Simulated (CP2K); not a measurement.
Runs of CP2K 2026.2 on SrVO3. The structure is cubic, space group Pm-3m (No. 221). Conventional cell: a = 3.841 Å, b = 3.841 Å, c = 3.841 Å, α = 90.00°, β = 90.00°, γ = 90.00°. Sr (site symmetry m-3m) is surrounded by 12 O at 2.72 Å. V (site symmetry m-3m) is surrounded by 6 O at 1.92 Å. O (site symmetry 4/mmm) is surrounded by 2 V at 1.92 Å. 

| level | potentials or basis | smearing | EPS_DEFAULT | NGRIDS | points a segment of the path (NPOINTS) | bands added on the path | CUTOFF of the grids | pressure (GPa) | moment (μB) |
| --- | --- | --- | --- | --- | --- | --- | --- | --- | --- |
| PBE | POTENTIAL_UZH Sr GTH-PBE-q10, V GTH-PBE-q13, O GTH-PBE-q6; TZVP-MOLOPT-PBE-GTH basis | fermi-dirac 0.01 eV | 1.0E-9 | 4 | 6 | 6 | 600 Ry | 5.8 | 0.88 |
| PBEsol | POTENTIAL_UZH Sr GTH-PBE-q10, V GTH-PBE-q13, O GTH-PBE-q6; TZVP-MOLOPT-PBE-GTH basis | fermi-dirac 0.1 eV | 1.0E-10 | 5 | 6 | 2 | 600 Ry | -2.2 | 0.00 |
| r2SCAN | POTENTIAL_UZH Sr GTH-SCAN-q10, V GTH-SCAN-q13, O GTH-SCAN-q6; TZVP-MOLOPT-SCAN-GTH basis | fermi-dirac 0.01 eV | 1.0E-9 | 5 | 8 | 4 | 1300 Ry | 2.1 | 1.00 |
| LDA | GTH_POTENTIALS Sr GTH-PADE-q10, V GTH-PADE-q13, O GTH-PADE-q6; TZVP-MOLOPT-PBE-GTH basis | fermi-dirac 0.05 eV | 1.0E-9 | 5 | 8 | 4 | 600 Ry | (a) | 0.00 |

Alike in all rows: task band structure; spin collinear, ferromagnetic start; cell as given; k mesh 7 × 7 × 7.

Question: Estimate the missing entries.

Answer: (a) -9.4.

Caveats: the basis of atomic orbitals isn't converged, which shifts pressures, moduli and gaps; the potentials were made for another functional, which shifts forces and pressure (some runs).

Wall-clock times with 5 atoms in the input: LDA band structure, 42 s; PBE band structure, 67 s; r2SCAN band structure, 1.7 min; PBEsol band structure, 3.3 min. They ran on 3 MPI ranks of Arm Neoverse V2. Launch command: `OMP_NUM_THREADS=1 mpirun -n 3 cp2k.psmp -i srvo3_bands.inp -o srvo3_bands.out`. The times give a sense of scale, and aren't a controlled comparison. The hosts were shared with other jobs, which can slow a run.
